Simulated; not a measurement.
Crystal: ZrB.

```
Zr B
1.0
     0.00000    2.32500    2.32500
     2.32500    0.00000    2.32500
     2.32500    2.32500    0.00000
Zr B
1 1
Cartesian
  0.0000 0.0000 0.0000
  2.3250 2.3250 2.3250
```

Base run:

| Item | Value |
| --- | --- |
| Program | unnamed code |
| Functional | PBE0 |
| Potentials or basis | all-electron PAW datasets made for the crystal |
| Cutoff | 290 eV (chosen from the basis error) |
| k mesh | 8 × 8 × 8 |
| Occupations | fermi-dirac, width 0.05 eV |
| Spin | no spin polarisation |

Its results: band gap on the k mesh none (metal or under the smearing width); pressure 34.0 GPa.

Question: The run is repeated on the same cell with these changes: functional from PBE0 to PBEsol; cutoff from 290 eV (chosen from the basis error) to 260 eV (chosen from the basis error). What comes out?

Answer: Band gap on the k mesh none (metal or under the smearing width); pressure 29.6 GPa.

Caveats: the k mesh is thin for a metal, which can move the energy by tens of meV per atom; the pressure on the cell as given is tens of GPa.

Wall times with 2 atoms in the input: PBEsol single point, 1.2 s; PBE0 single point, 2.6 min. They ran on 2 threads of Arm Neoverse V2. This isn't a like-for-like benchmark. The hosts were shared, and the program was a development build.
